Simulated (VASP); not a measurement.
Ga15N16 (a cell with a defect):

```
Ga N
1.0
     6.38000    0.00000    0.00000
    -3.19000    5.52524    0.00000
     0.00000    0.00000   10.37800
Ga N
15 16
Cartesian
  1.5950 0.9209 5.1890
  0.0000 3.6835 0.0000
  0.0000 3.6835 5.1890
  4.7850 0.9209 0.0000
  4.7850 0.9209 5.1890
  3.1900 3.6835 0.0000
  3.1900 3.6835 5.1890
  0.0000 1.8417 2.5945
  0.0000 1.8417 7.7835
  -1.5950 4.6044 2.5945
  -1.5950 4.6044 7.7835
  3.1900 1.8417 2.5945
  3.1900 1.8417 7.7835
  1.5950 4.6044 2.5945
  1.5950 4.6044 7.7835
  1.5950 0.9209 1.9459
  1.5950 0.9209 7.1349
  0.0000 3.6835 1.9459
  0.0000 3.6835 7.1349
  4.7850 0.9209 1.9459
  4.7850 0.9209 7.1349
  3.1900 3.6835 1.9459
  3.1900 3.6835 7.1349
  0.0000 1.8417 4.5404
  0.0000 1.8417 9.7294
  -1.5950 4.6044 4.5404
  -1.5950 4.6044 9.7294
  3.1900 1.8417 4.5404
  3.1900 1.8417 9.7294
  1.5950 4.6044 4.5404
  1.5950 4.6044 9.7294
```

Base run:

- Program: VASP 6.6.1
- Functional: PBEsol
- Potentials or basis: VASP PAW PBE potentials, release 64 (Ga_d, N)
- Cutoff: 450 eV
- k mesh: 3 × 3 × 2
- Occupations: gaussian, width 0.03 eV
- Spin: collinear spin, ferromagnetic start
- Starting moments: [0.0, 0.0, 0.0, 0.0, 0.0, 0.0, 0.0, 0.0, 0.0, 0.0, 0.0, 0.0, 0.0, 0.0, 0.0, 0.5, 0.0, 0.0, 0.0, 0.0, 0.0, 0.0, 0.0, 0.0, 0.5, 0.0, 0.5, 0.0, 0.5, 0.0, 0.0] μB

Its results: band gap on the k mesh 0.15 eV, indirect (least direct gap 0.40 eV); largest force 1.440 eV/Å.

The run is repeated on the same cell with these changes: spin from collinear spin, ferromagnetic start to no spin polarisation; further incar settings from LREAL = Auto; ALGO = Normal; EDIFF = 1e-05; NBANDS = 162; NELECT = 276.0 to LREAL = Auto; ALGO = Normal; EDIFF = 1e-05; NBANDS = 158; NELECT = 276.0. What comes out?

Band gap on the k mesh none (metal or under the smearing width); largest force 1.467 eV/Å.

Caveats: some runs use coarse meshes; the cell is charged against a uniform background, so pressure and absolute levels hang on convention; the PAW data sets were made with another functional, which shifts forces and pressure a little; the cell's inner coordinates are idealised or old, which leaves forces on the atoms.

A k mesh can miss the band edges.

Run times: of two timed runs behind this (PBEsol single point; inputs of 31 atoms), the shorter took 17 min of wall time and the longer 18 min, on one MPI rank of Intel Xeon Platinum 8488C (Sapphire Rapids). Launch command: `mpirun -np 1 vasp_std > vasp.out`. The hosts were shared with other jobs, which can slow a run.
